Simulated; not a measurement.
Level of theory: DFT PBE, scalar-relativistic, plane waves, PAW. All cells share a 420 eV cutoff and Γ-centred k meshes spaced at most 0.3 Å⁻¹ (0.19 for metals, 2π included).

All energies are static (0 K, no zero-point motion). The comparison covers the computed candidates alone. For metals, differences of a few meV/atom aren't resolved. No run is spin-polarised.

4 distinct structures were compared, and only named types are asked about.

(1) Which is lower for Ca2As, the anti-fluorite or the anti-CaCl2 structure, and by how much?

(2) Which is lower for Ca2As, the MoSi2 (C11b) or the anti-fluorite structure, and by how much?

(3) Which is lower for Ca2As, the anti-CaCl2 or the MoSi2 (C11b) structure, and by how much?

Results:

(1) The anti-fluorite structure, by 57 meV/atom. It takes 28.7 Å³/atom against 34.5.

(2) The anti-fluorite structure, by 209 meV/atom. It takes 28.7 Å³/atom against 30.5.

(3) The anti-CaCl2 structure, by 151 meV/atom. It takes 34.5 Å³/atom against 30.5.

Cost: 8 of the runs behind this (PBE cell relaxation) took 3.1 s to 7.9 min of wall time each (median 3.5 min), on 1 to 2 threads of Arm Neoverse V1 or Intel Xeon Platinum 8375C (Ice Lake), where recorded. Some hosts were shared, and the program was a development build.
